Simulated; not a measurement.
A calculation with the program of CsI (native input, structure typed inline):

Contents of input.yaml:

```yaml
crystal:
  lattice:
    - [0.0, 3.905081252, 3.905081252]
    - [3.905081252, 0.0, 3.905081252]
    - [3.905081252, 3.905081252, 0.0]
  atoms:
    - { symbol: Cs, position: [0.0, 0.0, 0.0] }
    - { symbol: I, position: [0.5, 0.5, 0.5] }
hamiltonian:
  xc: r2scan50
  pseudopotentials: { kind: paw, partial_waves: polarizable }
  dispersion: d3bj
kpoints:
  mp_grid: { grid: [4, 4, 4] }
scf:
  occupations: { method: gaussian, width: 0.15 }
output:
  forces: true
  stress: true
  eigenvalues: true
  write_density: true
  write_potential: true
  elf: true
  volumetric_format: npy
```

Potentials or basis: built-in PAW polarizable.

Run with:

```sh
$ dft run input.yaml --threads 2 --pin off --max-ram 5120MiB --backend cpu --events-out ev --progress --plain --runs-dir out
```

The cell comes from a database or a generator and needn't be the stable form of this composition.

Task: Write the same calculation in another form: ASE script, structure from a POSCAR.

Result: As run:

Contents of run.py:

```python
import json

import ase.io
import numpy as np

import dft as az

atoms = ase.io.read("POSCAR", format="vasp")

calculation = (
    az.Crystal.from_ase(atoms)
    .calculation()
    .kpoints(4, 4, 4)
    .functional("r2scan50", dispersion="d3bj")
    .pseudopotentials(kind="paw", partial_waves="polarizable")
    .occupations(method="gaussian", width=0.15)
    .density()
    .potential()
    .output_files(volumetric_format="npy")
    .electron_localization_function()
    .forces()
    .stress()
    .band_table(publish=True)
)
outcome = calculation.run(threads=2, events_out="events.jsonl")

report = outcome.report
for line in open("events.jsonl"):
    event = json.loads(line)
    if event["event"] == "scf_iter":
        d = event["data"]
        print(f"SCF {d['iter']:3d}  HF = {d['harris_foulkes_ev']:.6f} eV  dr2 = {d['dr2_ev']:.2e} eV")
    elif event["event"] in ("relax_step", "md_step"):
        d = event["data"]
        print(f"{event['event']} {d['step']:3d}  E = {d['lagrangian_ev']:.6f} eV")
np.set_printoptions(precision=5, suppress=True, linewidth=110)
print("converged:", report["converged"], "after", report["n_iterations"], "iterations")
print(f"free energy {report['free_energy_ev']:.6f} eV, Fermi level {report['fermi_energy_ev']:.4f} eV")
for key in ("band_edges_ev", "magnetization_mub", "site_moments_mub", "site_moments_nc_mub", "forces_ev_ang",
                "stress_gpa", "kpoints_frac", "eigenvalues_ev"):
    if report.get(key) is not None:
        print(key, np.array(report[key]), sep="\n")
```

Contents of POSCAR:

```
CsI
1.0
    0.0000000000      3.9050812520      3.9050812520
    3.9050812520      0.0000000000      3.9050812520
    3.9050812520      3.9050812520      0.0000000000
Cs I
1 1
Direct
    0.0000000000      0.0000000000      0.0000000000
    0.5000000000      0.5000000000      0.5000000000
```

Potentials or basis: built-in PAW polarizable.

The run is started by

```bash
$ python run.py
```

Both were run:

|  | native input, structure typed inline | ASE script, structure from a POSCAR |
| --- | --- | --- |
| Pressure | -0.7 GPa | -0.7 GPa |
| Band gap on the k mesh | 7.22 eV, direct | 7.22 eV, direct |

Keys that steer only the numerical path or the files written may differ.

Caveat: the PAW data sets were made with another functional, which shifts forces and pressure a little; spin-orbit coupling is left out, which moves the levels of the heavy elements; the dispersion damping was fitted for another functional or another form of the correction; the thresholds are loose for stress.

Two timed runs behind this (inputs of 2 atoms) took 34 s of wall time each, on 2 threads of Arm Neoverse V2. The hosts were shared, so the times are rough. The program was a development build.
